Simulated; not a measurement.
# Calculated coordination and ²³Na quadrupole coupling for Na₂BeF₄

Cell: a Materials Project structure (computed, not necessarily an observed phase), atoms as given.

Space group P2_1/c (No. 14); a = 5.5045, b = 7.9140, c = 8.7309 Å, β = 118.39°.

| site | Wyckoff | site symmetry | x | y | z |
| --- | --- | --- | --- | --- | --- |
| Na1 | 4e | 1 | 0.5858 | 0.3429 | 0.3726 |
| Na5 | 4e | 1 | 0.8532 | 0.4863 | 0.1332 |
| Be | 4e | 1 | 0.2456 | 0.3046 | 0.5374 |
| F13 | 4e | 1 | 0.5134 | 0.8184 | 0.4324 |
| F17 | 4e | 1 | 0.7880 | 0.9356 | 0.1032 |
| F21 | 4e | 1 | 0.6737 | 0.8943 | 0.7891 |
| F25 | 4e | 1 | 0.0193 | 0.6949 | 0.0222 |

One atom of each set is listed.

The numbers come from a DFT calculation (PBE, plane waves and PAW, scalar-relativistic, 420 eV cutoff, Γ-centred 5×3×3 k-points, Fermi–Dirac smearing 0.02 eV).

Q(²³Na) = 104.0 mb.

**Question.** Order the Na environments from the weakest to the strongest quadrupole coupling.
A. Na1: 7 F at 2.25–2.50 Å
B. Na5: 6 F at 2.24–2.42 Å

**Answer.** B (1.28 MHz, η = 0.89), A (1.52 MHz, η = 0.58).

Like point charges on the first shell alone (each adding as 1/d³) would give the same order.

Timing: the run behind this (28 atoms in its input) took 28 s on one thread of Intel Xeon 6975P-C (Granite Rapids). Command: `dft run input.yaml --threads 1 --pin off --max-ram 2560MiB --backend cpu --events-out ev --progress --plain --runs-dir out`. The host was shared, and the program was a development build.
